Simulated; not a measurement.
## YbSi2: the effect of Hubbard term

Crystal: YbSi2.

```
CELL_PARAMETERS angstrom
3.77100 0.00000 0.00000
-1.88550 3.26578 0.00000
0.00000 0.00000 4.09800
ATOMIC_POSITIONS crystal
Yb 0.00000 0.00000 0.00000
Si 0.66667 0.33333 0.50000
Si 0.33333 0.66667 0.50000
```

Alike in all runs:

* Program: an electronic-structure code
* Task: projected density of states
* Functional: PBEsol
* Potentials or basis: built-in PAW
* Cutoff: 420 eV (not typed: the program's choice for these potentials)
* k mesh: 8 × 8 × 7
* Occupations: fermi-dirac, width 0.05 eV
* Spin: collinear spin, ferromagnetic start
* Starting moments: [1.0, 0.0, 0.0] μB
* Hubbard projectors: ortho-atomic (the default)
* Double counting: fll (the default)

One run gave: pressure 14.8 GPa. Which Hubbard term did it use?
A. Yb f U = 8 eV
B. Yb f U = 5 eV
C. Yb f U = 4 eV
D. Yb f U = 3 eV
E. none

A.

```csv
Hubbard term,pressure (GPa)
none,11.3
Yb f U = 1 eV,11.7
Yb f U = 2 eV,12.1
Yb f U = 3 eV,12.6
Yb f U = 4 eV,13.1
Yb f U = 5 eV,13.5
Yb f U = 6 eV,14.0
Yb f U = 8 eV,14.8
```

Caveats: spin-orbit coupling is left out, which moves the levels of the heavy elements; the PAW data sets come from PBE, with cores solved anew for the run's functional, which leaves a small shift of forces and pressure; the magnetic or orbital state may not be the lowest (some runs); the starting moments weren't kept (some runs); without U or exact exchange the f levels are misplaced, which can close gaps and shift moments and volumes (some runs).

Timing: 8 timed runs behind this (inputs of 3 atoms) took 21 s to 2.9 min of wall time each (median 2.4 min), on 2 threads of Intel Xeon at 2.5 GHz (Skylake/Cascade Lake). Launch command: `dft run input.yaml --threads 2 --pin off --max-ram 5632MiB --backend cpu --events-out ev --progress --plain --runs-dir out`. The hosts were shared with other jobs. The program was a development build.
